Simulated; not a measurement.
## Polymorphs of BeSiP2

Theory: DFT PBEsol, scalar-relativistic, plane waves, PAW. Settings: cutoff 420 eV, Γ-centred meshes no coarser than 0.19 Å⁻¹ for metals and 0.3 Å⁻¹ for insulators (2π included), Gaussian smearing.

Temperature and zero-point effects are left out. Only the structures computed here compete, so a lower one can exist. The k mesh leaves about 4 meV/atom of noise in metals. No run is spin-polarised.

```
#                               started from      space group  atoms  V (Å³/atom)  ΔE (meV/atom)  gap on mesh (eV)
1                              database cell  I-42d (No. 122)      8         16.5              0              1.02
2  sites of a reported ScGa2Ni cell, changed    Cmcm (No. 63)      8         13.6            591              0.00
```

The lowest structure: Space group I-42d (No. 122), tetragonal, a = 5.091 Å, c = 10.169 Å. Be is coordinated by 4 P at 2.16 Å; around Si lie 4 P at 2.25 Å; P is coordinated by 2 Be at 2.16 Å and 2 Si at 2.25 Å. Its energy against the elements is -0.367 eV/atom. The zero of energy is the lowest elemental structures computed at the same level; no fitted shifts are applied.

```
Be Si P
1.0
    -2.54553    2.54553    5.08434
     2.54553   -2.54553    5.08434
     2.54553    2.54553   -5.08434
Be Si P
2 2 4
Direct
  0.00000 0.00000 0.00000
  0.75000 0.25000 0.50000
  0.50000 0.50000 0.00000
  0.25000 0.75000 0.50000
  0.10859 0.62500 0.98359
  0.37500 0.35859 0.48359
  0.87500 0.89141 0.51641
  0.64141 0.12500 0.01641
```

The second: Space group Cmcm (No. 63), orthorhombic, a = 3.355 Å, b = 10.070 Å, c = 6.432 Å. Be has 4 P at 2.22 Å and 1 Si at 2.50 Å; Si has 1 Be at 2.50 Å and 6 P at 2.52–2.54 Å; P is coordinated by 2 Be at 2.22 Å, 1 P at 2.40 Å, 3 Si at 2.52–2.54 Å and 1 P at 2.79 Å.

(1) At what pressure would number 2, the only denser structure, take over if both were incompressible?

Results:

(1) ΔE/ΔV is 591 meV/atom over 16.47 − 13.58 Å³/atom, about 33 GPa. This crude estimate ignores compression.

Time and hardware: 8 of the runs behind this (inputs of 2 to 8 atoms) needed 0.85 s to 4.8 min of wall time each (median 16 s), on one thread of Arm Neoverse N1 or Intel Xeon Platinum 8259CL (Skylake/Cascade Lake), where recorded. Launch command of the longest: `dft run input.yaml --threads 1 --pin off --max-ram 2560MiB --backend cpu --events-out ev --progress --plain --runs-dir out`. Some hosts were shared, and the program was a development build.
